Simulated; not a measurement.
Si3N4: what each run costs

Cell: 28 atoms, space group P31c, a = 7.781 Å, b = 7.781 Å, c = 5.641 Å, α = 90.00°, β = 90.00°, γ = 120.00°.

All runs are DFT with the program on 1 thread of Intel Xeon Platinum 8375C CPU @ 2.90GHz (Ice Lake) (x86_64; 4 cores open to the job, memory cap 2.5 GiB, no GPU), a shared host.

Task: Rank the runs by wall time, shortest first.
A. relaxation of the ions, PBE, 420 eV, 4×4×5 k-points, smearing 0.02 eV
B. single point, PBE, 420 eV, 4×4×5 k-points, smearing 0.02 eV
C. single point at relaxed positions, r2SCAN, 500 eV, 4×4×5 k-points, smearing 0.02 eV

Result: B (37 s, 0.71 GiB), C (68 s, 1.3 GiB), A (100 s, 0.8 GiB).
